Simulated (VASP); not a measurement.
# Al2O3 (P-6m2) in VASP: a series of runs, part 2 of 2

VASP 6.6.1. Earlier steps stand in the parts before.

## (4) Single point, PBE

INCAR

```
  ADDGRID = False
  ALGO = Normal
  EDIFF = 1E-7
  ENCUT = 400
  GGA = PE
  ISIF = 2
  ISMEAR = 0
  LASPH = False
  LCHARG = False
  LREAL = False
  LWAVE = False
  NELM = 100
  PREC = Accurate
  SIGMA = 0.05
```

KPOINTS

```
k-points
0
Gamma
  8 8 2
```

POSCAR

```
Al2O3
1.0
    2.8843249483      0.0000000000      0.0000000000
   -1.4421624742      2.4978986780      0.0000000000
    0.0000000000      0.0000000000      9.3367544600
Al O
2 3
Direct
    0.0000000000      0.0000000000      0.8500076700
    0.0000000000      0.0000000000      0.1499923300
    0.3333333333      0.6666666667      0.7776830800
    0.6666666667      0.3333333333      0.0000000000
    0.3333333333      0.6666666667      0.2223169200
```

Potentials or basis: VASP PAW PBE potentials, release 64 (Al, O_s).

On the command line:

```sh
$ cat potpaw_PBE.64/Al/POTCAR potpaw_PBE.64/O_s/POTCAR > POTCAR
$ mpirun -np 1 vasp_std > vasp.out
```

OUTCAR:

```text
EDIFF = 1E-7
   ENCUT = 400
   GGA = PE
   ISIF = 2
   ISMEAR = 0
   LASPH = False
   LREAL = False
   NELM = 100
   PREC = Accurate

 Found     20 irreducible k-points:

 Following reciprocal coordinates:
            Coordinates               Weight
  0.000000  0.000000  0.000000      1.000000
  0.125000 -0.000000  0.000000      6.000000
  0.250000 -0.000000  0.000000      6.000000
  0.375000  0.000000  0.000000      6.000000
  0.500000 -0.000000  0.000000      3.000000
  0.125000  0.125000  0.000000      6.000000
   k-points           NKPTS =     20   k-points in BZ     NKDIM =     20   number of bands    NBANDS=     16
   number of dos      NEDOS =    301   number of ions     NIONS =      5
   total plane-waves  NPLWV =  25600
   dimension x,y,z NGX =    20 NGY =   20 NGZ =   64
   dimension x,y,z NGXF=    40 NGYF=   40 NGZF=  128
   ions per type =               2   3
   NGX,Y,Z   is equivalent  to a cutoff of  11.53, 11.53, 11.40 a.u.
   NGXF,Y,Z  is equivalent  to a cutoff of  23.06, 23.06, 22.79 a.u.
 SYSTEM =  unknown system
   PREC   = accura    normal or accurate (medium, high low for compatibility)
   ISTART =      0    job   : 0-new  1-cont  2-samecut
   ICHARG =      2    charge: 1-file 2-atom 10-const
   ISPIN  =      1    spin polarized calculation?
   LNONCOLLINEAR =      F non collinear calculations
   LSORBIT =      F    spin-orbit coupling
   LASPH  =      F    aspherical Exc in radial PAW
   ENCUT  =  400.0 eV  29.40 Ry    5.42 a.u.   4.70  4.70 15.23*2*pi/ulx,y,z
   NELM   =    100;   NELMIN=  2; NELMDL= -5     # of ELM steps
   EDIFF  = 0.1E-06   stopping-criterion for ELM
   LREAL  =      F    real-space projection
   EDIFFG = 0.1E-05   stopping-criterion for IOM
   NSW    =      0    number of steps for IOM
   IBRION =     -1    ionic relax: 0-MD 1-quasi-New 2-CG
   NFREE  =      0    steps in history (QN), initial steepest desc. (CG)
   ISIF   =      2    stress and relaxation
   ISYM   =      2    0-nonsym 1-usesym 2-fastsym
   POTIM  = 0.5000    time-step for ionic-motion
   TEBEG  =    0.0;   TEEND  =   0.0 temperature during run
   PSTRESS=    0.0 pullay stress
   NELECT =      24.0000    total number of electrons
   NUPDOWN=      -1.0000    fix difference up-down
   EMIN   =  10.00;   EMAX   =-10.00  energy-range for DOS
   EFERMI =   0.00;   METHOD = LEGACY
   ISMEAR =     0;   SIGMA  =   0.05  broadening in eV -4-tet -1-fermi 0-gaus
   EFERMI_NEDOS =   21; number of points for ismear=-14 and -15
   IALGO  =     38    algorithm
   IMIX   =      4    mixing-type and parameters
     AMIX     =   0.40;   BMIX     =  1.00
     AMIX_MAG =   1.60;   BMIX_MAG =  1.00
  volume/ion in A,a.u.               =      13.45        90.79
  Fermi-wavevector in a.u.,A,eV,Ry     =   1.161111  2.194181 18.343074  1.348178
  Thomas-Fermi vector in A             =   2.297686
   LORBIT       =      0    0 simple, 1 ext, 2 COOP (PROOUT), +10 PAW based schemes
   GGA     = PE    functional components
   LHFCALC =     F    Hartree Fock is set to
   AEXX    =    0.0000 exact exchange contribution
   IVDW    =     0    specifies the selected vdW correction
   LEPSILON=     F    determine dielectric tensor
   LRPA    =     F    only Hartree local field effects (RPA)
 non-spin polarized calculation
 Gauss-broadening in eV      SIGMA  =   0.05
  energy-cutoff  :      400.00
  volume of cell :       67.27
 maximum number of plane-waves:      1243
 NGX is ok and might be reduce to    20
   NGX =  9   NGY =  9   NGZ = 31

 number of electron      24.0000003 magnetization

 Free energy of the ion-electron system (eV)
  ---------------------------------------------------
  ext. energy  EPLUGINS =         0.00000000
  ---------------------------------------------------
  free energy    TOTEN  =       -36.31729997 eV

  energy without entropy =      -36.31729997  energy(sigma->0) =      -36.31729997

 E-fermi :   1.3379     XC(G=0):  -8.5357

 val. band max:        1.1148300054   @ k =   0.1250   0.1250   0.0000
 cond. band min:       5.8681231921   @ k =   0.0000   0.0000   0.0000
 fundamental gap:      4.7532931867
 Fermi energy:         1.3378796226

 k-point     1 :       0.0000    0.0000    0.0000
  band No.  band energies     occupation
      1     -17.6042      2.00000
      2     -16.5775      2.00000
      3     -15.3958      2.00000
      4      -3.8446      2.00000
      5      -0.9715      2.00000
      6      -0.3705      2.00000
[... 91 lines left out ...]
      3     -15.2251      2.00000
      4      -3.6799      2.00000
      5      -2.3189      2.00000
      6      -1.8534      2.00000
[... 8 lines left out ...]
     15      10.2221      0.00000
     16      11.5579      0.00000

 [... further k-points ...]

------------------------ aborting loop because EDIFF is reached ----------------------------------------

  FORCE on cell =-STRESS in cart. coord.  units (eV):
  Direction    XX          YY          ZZ          XY          YZ          ZX
  --------------------------------------------------------------------------------------
  -------------------------------------------------------------------------------------
  Total        0.2023603      0.2023603     -0.1430473     -0.0000000      0.0000000      0.0000000
  in kB        4.8197104      4.8197104     -3.4070239     -0.0000000      0.0000000      0.0000000
  external PRESSURE =       2.0774657 kB  Pullay stress =       0.0000000 kB

 VOLUME and BASIS-vectors are now :
 -----------------------------------------------------------------------------
  energy-cutoff  :      400.00
  volume of cell :       67.27
      direct lattice vectors                 reciprocal lattice vectors
     2.884324948  0.000000000  0.000000000     0.346701574  0.200168247  0.000000000
    -1.442162474  2.497898678  0.000000000     0.000000000  0.400336494  0.000000000
     0.000000000  0.000000000  9.336754460     0.000000000  0.000000000  0.107103598

 POSITION                                       TOTAL-FORCE (eV/Angst)
 -----------------------------------------------------------------------------------
      0.00000      0.00000      7.93631         0.000000     -0.000000     -0.066488
      0.00000      0.00000      1.40044         0.000000     -0.000000      0.066488
     -0.00000      1.66527      7.26104        -0.000000     -0.000000      0.040877
      1.44216      0.83263      0.00000         0.000000      0.000000      0.000000
     -0.00000      1.66527      2.07572        -0.000000     -0.000000     -0.040877
 -----------------------------------------------------------------------------------
    total drift:                               -0.000000      0.000000     -0.000000

  FREE ENERGIE OF THE ION-ELECTRON SYSTEM (eV)
  ---------------------------------------------------
  free  energy   TOTEN  =       -36.3172999708 eV

  energy  without entropy=      -36.3172999708  energy(sigma->0) =      -36.31729997
```

OSZICAR:

```text
N       E                     dE             d eps       ncg     rms          rms(c)
DAV:   1     0.120573117739E+03    0.12057E+03   -0.11014E+04   640   0.112E+03
DAV:   2    -0.358390181491E+02   -0.15641E+03   -0.15229E+03   696   0.340E+02
DAV:   3    -0.408659255571E+02   -0.50269E+01   -0.50187E+01   912   0.653E+01
[... 23 lines left out ...]
DAV:  27    -0.363173103775E+02    0.99466E-04   -0.24620E-04   728   0.153E-01    0.759E-02
DAV:  28    -0.363173010178E+02    0.93597E-05   -0.24825E-05   832   0.473E-02    0.259E-02
DAV:  29    -0.363173002388E+02    0.77898E-06   -0.18070E-06   752   0.125E-02    0.138E-02
DAV:  30    -0.363172999177E+02    0.32114E-06   -0.75071E-07   768   0.828E-03    0.420E-03
DAV:  31    -0.363172999708E+02   -0.53162E-07   -0.48294E-08   344   0.213E-03
   1 F= -.36317300E+02 E0= -.36317300E+02  d E =-.308729E-11
```

stdout:

```text
POSCAR found type information on POSCAR AlO
 POSCAR found :  2 types and       5 ions
 scaLAPACK will be used
 LDA part: xc-table for (Slater+PW92), standard interpolation
 POSCAR, INCAR and KPOINTS ok, starting setup
 FFT: planning ... GRIDC
 FFT: planning ... GRID_SOFT
 FFT: planning ... GRID
 WAVECAR not read
 entering main loop
```

Wall time 19 s (1 thread of AMD EPYC 9R45 (Zen 5), shared host); peak memory 0.13 GiB.

These settings aren't checked as converged: the numbers below hold their error.

Results:

| Item | Value |
| --- | --- |
| Free energy | -36.3173 eV |
| Pressure | 0.2 GPa |
| Largest force | 0.066 eV/Å |
| Band gap on the k mesh | 4.75 eV, indirect (least direct gap 4.99 eV) |

## (5) Single point, PBE

INCAR, as its differences from that of step 4:

```diff
@@ -3,3 +3,3 @@
   EDIFF = 1E-7
-  ENCUT = 400
+  ENCUT = 200
   GGA = PE
@@ -7,3 +7,3 @@
   ISMEAR = 0
-  LASPH = False
+  LASPH = True
   LCHARG = False
```

KPOINTS

```
k-points
0
Gamma
  11 11 3
```

POSCAR is that of step 4.

On the command line:

```sh
$ cat potpaw_PBE.64/Al/POTCAR potpaw_PBE.64/O_s/POTCAR > POTCAR
$ mpirun -np 1 vasp_std > vasp.out
```

Run time: 6.4 s. Hardware: 1 thread of AMD EPYC 9R45 (Zen 5), shared host; peak memory 0.09 GiB.

The run converged, but a check on its numbers failed (symmetry, net force, bounds or a known fault of this set-up), so they aren't taken as properties of the crystal.

Caveat: the cutoff lies under the usual one of these potentials, so the numbers hold a large basis-set error; the pressure on the cell as given is tens of GPa; an odd mesh through Γ misses points on the zone boundary, where band edges often lie.

## (6) Single point, PBE

INCAR, as its differences from that of step 5:

```diff
@@ -3,3 +3,3 @@
   EDIFF = 1E-7
-  ENCUT = 200
+  ENCUT = 500
   GGA = PE
```

KPOINTS

```
k-points
0
Gamma
  8 8 2
```

POSCAR is that of step 5.

Potentials or basis: VASP PAW PBE potentials, release 64 (Al, O_s).

On the command line:

```sh
$ cat potpaw_PBE.64/Al/POTCAR potpaw_PBE.64/O_s/POTCAR > POTCAR
$ mpirun -np 1 vasp_std > vasp.out
```

Run time: 28 s. Hardware: 1 thread of AMD EPYC 9R45 (Zen 5), shared host; peak memory 0.16 GiB.

The run converged, but some of its settings lie outside the range that counts as converged, so its numbers aren't taken as properties of the crystal.

Results:

| Item | Value |
| --- | --- |
| Free energy | -36.3367 eV |
| Pressure | 0.2 GPa |
| Largest force | 0.060 eV/Å |
| Band gap on the k mesh | 4.76 eV, indirect (least direct gap 4.99 eV) |
